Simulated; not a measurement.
Theory: DFT PBE, scalar-relativistic, plane waves, PAW. Settings: cutoff 420 eV, Γ-centred meshes no coarser than 0.19 Å⁻¹ for metals and 0.3 Å⁻¹ for insulators (2π included), Gaussian smearing.

Temperature and zero-point effects are left out. The comparison covers the computed candidates alone. For metals, differences of a few meV/atom aren't resolved. No run is spin-polarised.

20 distinct structures were compared, and only named types are asked about.

Question: Which is lower for Ca, the omega or the indium (bct) structure, and by how much?

Answer: The indium (bct) structure, by 52 meV/atom. It takes 42.2 Å³/atom against 42.9.

Question: Which is lower for Ca, the dhcp or the beta-tungsten (A15) structure, and by how much?

Answer: The dhcp structure, by 36 meV/atom. It takes 42.2 Å³/atom against 42.5.

Question: Which is lower for Ca, the indium (bct) or the beta-tungsten (A15) structure, and by how much?

Answer: The indium (bct) structure, by 38 meV/atom. It takes 42.2 Å³/atom against 42.5.

Run times: 53 of the runs behind this (PBE cell relaxation) took 3.9 s to 5.7 min of wall time each (median 29 s), on 1 to 4 threads of various AMD EPYC, Arm Neoverse and Intel Xeon processors (where recorded). Some hosts were shared, and the program was a development build.
